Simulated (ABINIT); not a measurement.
# ZrS2 (P1) in ABINIT: convergence with boxcutmin

Aim: find how far boxcutmin must go before the results for ZrS2 settle, at LDA. This setting moves, with any that are tied to it; all else stays.

All numbers are computed with ABINIT 10.8.3 (patched build); they aren't measurements. Logs are shortened: lines on timing, memory, paths and dates and some standing lists are left out, and cuts for length are marked. The log counts tension as positive stress, the text compression.

### 1 The cell of the first run

The typed cell holds 3 atoms: a = 3.691 Å, b = 3.691 Å, c = 6.041 Å, α = 90.00°, β = 90.00°, γ = 120.00°.

The cell is a database's computed one.

The cell isn't the ideal one: atoms moved at random, drawn with an rms of 0.05 Å.

### 2 With boxcutmin 1.3

The input, run.abi:

```
# Pseudopotentials
pp_dirpath "./"
pseudos "Zr.LDA_PW-JTH.xml, S.LDA_PW-JTH.xml"

# Structure
acell 6.9757020403 6.9757020403 11.4159810467
rprim
     1.0000000000     0.0000000000     0.0000000000
    -0.5000000000     0.8660254038     0.0000000000
     0.0000000000     0.0000000000     1.0000000000
ntypat 2
znucl 40 16
natom 3
typat 1 2 2
xcart
     0.0111576354     0.0088744276     0.0074546356
    -0.0484741535     4.0365898665     2.7810243108
     3.4805962901     2.0940145216     8.6195337455
chkprim 0
chksymtnons 0
tolsym 1.0e-6

# Plane-wave basis
ecut 20.0
pawecutdg 40.0

# k points
kptopt 1
ngkpt 7 7 4
nshiftk 1
shiftk 0.0 0.0 0.0

# Exchange and correlation
ixc 7

# Bands and occupations
nband 16
occopt 4
tsmear 0.00367493

# SCF cycle
nstep 100
tolvrs 1.0e-9
boxcutmin 1.3

# Output
iomode 3
prtwf 0
prtden 0
prteig 0
prtebands 0
```

Potentials or basis: JTH PAW LDA v2.0.

Started as:

```console
$ abinit run.abi > log 2>&1
```

It took 63 s on 1 thread of Arm Neoverse V1, shared host; peak memory 0.17 GiB.

It converged, with:

* Free energy: -1866.2913 eV
* Pressure: -6.5 GPa
* Largest force: 0.752 eV/Å
* Band gap on the k mesh: 0.86 eV, indirect (least direct gap 1.49 eV)
* Valence electrons inside the program's atomic spheres: Zr 8.90; S 3.58, 3.57

### 3 With boxcutmin 1.5

Edit run.abi of step 2 so:

```diff
@@ -43,3 +43,3 @@
 tolvrs 1.0e-9
-boxcutmin 1.3
+boxcutmin 1.5
```

Potentials or basis: JTH PAW LDA v2.0.

Started as:

```console
$ abinit run.abi > log 2>&1
```

Run time: 76 s. Hardware: 1 thread of Arm Neoverse V1, shared host; peak memory 0.17 GiB.

It converged, with:

- Free energy: -1866.2901 eV
- Pressure: -6.5 GPa
- Largest force: 0.738 eV/Å
- Band gap on the k mesh: 0.86 eV, indirect (least direct gap 1.49 eV)
- Valence electrons inside the program's atomic spheres: Zr 8.90; S 3.58

### 4 With boxcutmin 1.7

Edit run.abi of step 3 so:

```diff
@@ -43,3 +43,3 @@
 tolvrs 1.0e-9
-boxcutmin 1.5
+boxcutmin 1.7
```

Started as:

```console
$ abinit run.abi > log 2>&1
```

Run time: 79 s. Hardware: 1 thread of Arm Neoverse V1, shared host; peak memory 0.18 GiB.

It converged, with:

| Item | Value |
| --- | --- |
| Free energy | -1866.2901 eV |
| Pressure | -6.5 GPa |
| Largest force | 0.754 eV/Å |
| Band gap on the k mesh | 0.86 eV, indirect (least direct gap 1.49 eV) |
| Valence electrons inside the program's atomic spheres | Zr 8.90; S 3.58, 3.57 |

### 5 With boxcutmin 1.85

Edit run.abi of step 4 so:

```diff
@@ -43,3 +43,3 @@
 tolvrs 1.0e-9
-boxcutmin 1.7
+boxcutmin 1.85
```

Started as:

```console
$ abinit run.abi > log 2>&1
```

Wall time 100 s (1 thread of Arm Neoverse V1, shared host); peak memory 0.19 GiB.

The run converged. Its results:

| Quantity | Value |
| --- | --- |
| Free energy | -1866.2903 eV |
| Pressure | -6.5 GPa |
| Largest force | 0.761 eV/Å |
| Band gap on the k mesh | 0.86 eV, indirect (least direct gap 1.49 eV) |
| Valence electrons inside the program's atomic spheres | Zr 8.90; S 3.57 |

### 6 With boxcutmin 2

Edit run.abi of step 5 so:

```diff
@@ -43,3 +43,3 @@
 tolvrs 1.0e-9
-boxcutmin 1.85
+boxcutmin 2.0
```

Potentials or basis: JTH PAW LDA v2.0.

Started as:

```console
$ abinit run.abi > log 2>&1
```

Run time: 1.9 min. Hardware: 1 thread of Arm Neoverse V1, shared host; peak memory 0.19 GiB.

The run converged. Its results:

* Free energy: -1866.2902 eV
* Pressure: -6.5 GPa
* Largest force: 0.755 eV/Å
* Band gap on the k mesh: 0.86 eV, indirect (least direct gap 1.49 eV)
* Valence electrons inside the program's atomic spheres: Zr 8.90; S 3.57

### 7 With boxcutmin 2.3

Edit run.abi of step 6 so:

```diff
@@ -43,3 +43,3 @@
 tolvrs 1.0e-9
-boxcutmin 2.0
+boxcutmin 2.3
```

Started as:

```console
$ abinit run.abi > log 2>&1
```

Wall time 2.5 min (1 thread of Arm Neoverse V1, shared host); peak memory 0.21 GiB.

Results (log left out):

```
Free energy                                           : -1866.2903 eV
Pressure                                              : -6.5 GPa
Largest force                                         : 0.756 eV/Å
Band gap on the k mesh                                : 0.86 eV, indirect (least direct gap 1.49 eV)
Valence electrons inside the program's atomic spheres : Zr 8.90; S 3.57
```

### 8 With boxcutmin 2.7

Edit run.abi of step 7 so:

```diff
@@ -43,3 +43,3 @@
 tolvrs 1.0e-9
-boxcutmin 2.3
+boxcutmin 2.7
```

Potentials or basis: JTH PAW LDA v2.0.

Started as:

```console
$ abinit run.abi > log 2>&1
```

run.abo:

```text
.Version 10.8.3 of ABINIT
 Symmetries : space group P1 (#  1); Bravais aP (primitive triclinic)
================================================================================
 Values of the parameters that define the memory need of the present run
     intxc =       0    ionmov =       0      iscf =      17    lmnmax =      18
     lnmax =       6     mgfft =      64  mpssoang =       3    mqgrid =    3251
     natom =       3  nloc_mem =       2    nspden =       1   nspinor =       1
    nsppol =       1      nsym =       1    n1xccc =       1    ntypat =       2
    occopt =       4   xclevel =       1
       mpw =        2069          nfft =      102400          nkpt =          99
 PAW method is used; the additional fine FFT grid is defined by:
   mgfftf=        90    nfftf =    262440
================================================================================
================================================================================

--------------------------------------------------------------------------------
------------- Echo of variables that govern the present computation ------------
--------------------------------------------------------------------------------
 -outvars: echo values of preprocessed input variables --------
            acell      6.9757020403E+00  6.9757020403E+00  1.1415981047E+01 Bohr
              amu      9.12240000E+01  3.20660000E+01
        boxcutmin      2.70000000E+00
        bxctmindg      2.70000000E+00
          chkprim           0
      chksymtnons           0
             ecut      2.00000000E+01 Hartree
                       outvar_i_n : Printing only first  50 k-points.
              ixc           7
                       outvar_i_n : Printing only first  50 k-points.
         kptrlatt        7    0    0      0    7    0      0    0    4
          kptrlen      4.56639242E+01
            natom           3
            nband          16
            ngfft          40      40      64
          ngfftdg          54      54      90
             nkpt          99
            nstep         100
             nsym           1
           ntypat           2
                       prtocc : prtvol=0, do not print more k-points.
           occopt           4
        pawecutdg      4.00000000E+01 Hartree
           prtden           0
        prtebands           0
           prteig           0
            prtwf           0
            rprim      1.0000000000E+00  0.0000000000E+00  0.0000000000E+00
                      -5.0000000000E-01  8.6602540380E-01  0.0000000000E+00
                       0.0000000000E+00  0.0000000000E+00  1.0000000000E+00
          spgroup           1
           tolsym      1.00000000E-06
           tolvrs      1.00000000E-09
           tsmear      3.67493000E-03 Hartree
            typat      1  2  2
           useylm           1
                       outvars : Printing only first  50 k-points.
           xangst      5.9043663772E-03  4.6961448425E-03  3.9448232724E-03
                      -2.5651417333E-02  2.1360713657E+00  1.4716546872E+00
                       1.8418522358E+00  1.1081047634E+00  4.5612608236E+00
            xcart      1.1157635400E-02  8.8744276000E-03  7.4546356000E-03
                      -4.8474153500E-02  4.0365898665E+00  2.7810243108E+00
                       3.4805962901E+00  2.0940145216E+00  8.6195337455E+00
[... 159 lines left out ...]
 cartesian forces (hartree/bohr) at end:
    1     -0.00062680918144     0.00066638308254    -0.00187680040914
    2      0.00167260526138     0.00183977065210    -0.01256067474781
    3     -0.00104579607993    -0.00250615373463     0.01443747515695
 frms,max,avg= 6.5330564E-03 1.4437475E-02   1.904E-05 -6.358E-06 -2.644E-05 h/b

 cartesian forces (eV/Angstrom) at end:
    1     -0.03223182404472     0.03426679585852    -0.09650895734365
    2      0.08600882067007     0.09460481067717    -0.64589586486832
    3     -0.05377699662535    -0.12887160653569     0.74240482221197
 frms,max,avg= 3.3594327E-01 7.4240482E-01   9.793E-04 -3.269E-04 -1.360E-03 e/A
 length scales=  6.975702040300  6.975702040300 11.415981046700 bohr
              =  3.691382547272  3.691382547272  6.041077005916 angstroms
 Fermi (or HOMO) energy (hartree) =   0.18800   Average Vxc (hartree)=  -0.36258
 Eigenvalues (hartree) for nkpt=  99  k points:
 kpt#   1, nband= 16, wtk=  0.00510, kpt=  0.0000  0.0000  0.0000 (reduced coord)
  -1.61191   -0.80668   -0.80174   -0.80167   -0.27321   -0.22289    0.02874    0.08901
   0.09019    0.18362    0.18445    0.18574    0.24059    0.24225    0.26570    0.35950
      occupation numbers for kpt#   1
   2.00000    2.00000    2.00000    2.00000    2.00000    2.00000    2.00000    2.00000
   2.00000    2.14122    2.09715    1.82823    0.00000    0.00000    0.00000    0.00000
 prteigrs : prtvol=0 or 1, do not print more k-points.

--- !EnergyTerms
iteration_state     : {dtset: 1, }
comment             : Components of total free energy in Hartree
kinetic             :  2.07281930364101E+01
hartree             :  1.77839550305979E+01
xc                  : -1.39702913016701E+01
Ewald energy        : -4.72198863818040E+01
psp_core            :  1.05269058820039E+00
local_psp           : -6.19687762134861E+01
PAW spherical_terms :  1.50091873564083E+01
internal            : -6.85849278853434E+01
'-kT*entropy'       :  3.15753351893403E-05
total_energy        : -6.85848963100082E+01
total_energy_eV     : -1.86629010413219E+03
...

--- !EnergyTermsDC
iteration_state     : {dtset: 1, }
comment             : '"Double-counting" decomposition of free energy'
band_energy         : -7.76413521691509E+00
Ewald energy        : -4.72198863818040E+01
psp_core            :  1.05269058820039E+00
xc_dc               : -1.66625674358093E+01
PAW spherical_terms :  2.00897008422233E+00
internal            : -6.85849283621056E+01
'-kT*entropy'       :  3.15753351893403E-05
total_energy_dc     : -6.85848967867705E+01
total_energy_dc_eV  : -1.86629011710555E+03
...

--- !EnergyTermsWithPAWCore
iteration_state     : {dtset: 1, }
comment             : 'Components of total free energy, including PAW core contributions'
Total energy        : -4.39107159061001E+03
Total energy DC     : -4.39107159108677E+03
Total energy (eV)   : -1.19487145085843E+05
Total energy DC (eV): -1.19487145098816E+05
...

 Cartesian components of stress tensor (hartree/bohr^3)
  sigma(1 1)=  2.31137358E-04  sigma(3 2)= -2.50294394E-05
  sigma(2 2)=  2.18888533E-04  sigma(3 1)= -1.52546713E-05
  sigma(3 3)=  2.09945189E-04  sigma(2 1)=  4.35860511E-06

-Cartesian components of stress tensor (GPa)         [Pressure= -6.4723E+00 GPa]
- sigma(1 1)=  6.80029584E+00  sigma(3 2)= -7.36391531E-01
- sigma(2 2)=  6.43992299E+00  sigma(3 1)= -4.48807924E-01
- sigma(3 3)=  6.17680070E+00  sigma(2 1)=  1.28234589E-01

== END DATASET(S) ==============================================================
================================================================================

 -outvars: echo values of variables after computation  --------
            acell      6.9757020403E+00  6.9757020403E+00  1.1415981047E+01 Bohr
           etotal     -6.8584896787E+01
            fcart     -6.2680918144E-04  6.6638308254E-04 -1.8768004091E-03
                       1.6726052614E-03  1.8397706521E-03 -1.2560674748E-02
                      -1.0457960799E-03 -2.5061537346E-03  1.4437475157E-02
            rprim      1.0000000000E+00  0.0000000000E+00  0.0000000000E+00
                      -5.0000000000E-01  8.6602540380E-01  0.0000000000E+00
                       0.0000000000E+00  0.0000000000E+00  1.0000000000E+00
           strten      2.3113735768E-04  2.1888853335E-04  2.0994518862E-04
                      -2.5029439385E-05 -1.5254671268E-05  4.3586051058E-06
           xangst      5.9043663772E-03  4.6961448425E-03  3.9448232724E-03
                      -2.5651417333E-02  2.1360713657E+00  1.4716546872E+00
                       1.8418522358E+00  1.1081047634E+00  4.5612608236E+00
             xred      2.3340000002E-03  1.4690000043E-03  6.5299999794E-04
                       3.2714299999E-01  6.6818399998E-01  2.4360800000E-01
                       6.7227300001E-01  3.4662600000E-01  7.5504100000E-01
 Calculation completed.
```

It took 3.3 min on 1 thread of Arm Neoverse V1, shared host; peak memory 0.24 GiB.

What came out:

| Property | Result |
| --- | --- |
| Free energy | -1866.2901 eV |
| Pressure | -6.5 GPa |
| Largest force | 0.755 eV/Å |
| Band gap on the k mesh | 0.86 eV, indirect (least direct gap 1.49 eV) |
| Valence electrons inside the program's atomic spheres | Zr 8.90; S 3.57 |

### 9 The series at a glance

| boxcutmin | energy less the tightest run (meV/atom) | pressure (GPa) | largest force (eV/Å) | SCF cycles | CPU time (s) | peak memory (GiB) |
| --- | --- | --- | --- | --- | --- | --- |
| 1.3 | -0.41 | -6.51 | 0.752 | 12 | 63 | 0.17 |
| 1.5 | -0.01 | -6.46 | 0.738 | 12 | 76 | 0.17 |
| 1.7 | 0.00 | -6.47 | 0.754 | 12 | 79 | 0.18 |
| 1.85 | -0.06 | -6.48 | 0.761 | 13 | 100 | 0.19 |
| 2 | -0.04 | -6.49 | 0.755 | 13 | 110 | 0.19 |
| 2.3 | -0.05 | -6.47 | 0.756 | 13 | 150 | 0.21 |
| 2.7 | 0.00 | -6.47 | 0.755 | 13 | 200 | 0.24 |

Against the tightest run, the energy stays within 1 meV/atom from 1.3 on; the pressure stays within 0.1 GPa from 1.3 on; the largest force stays within 0.005 eV/Å from 2 on. The tightest run that finished is the yardstick and may itself not be fully converged.

Caveats: an odd mesh through Γ misses points on the zone boundary, where band edges often lie.
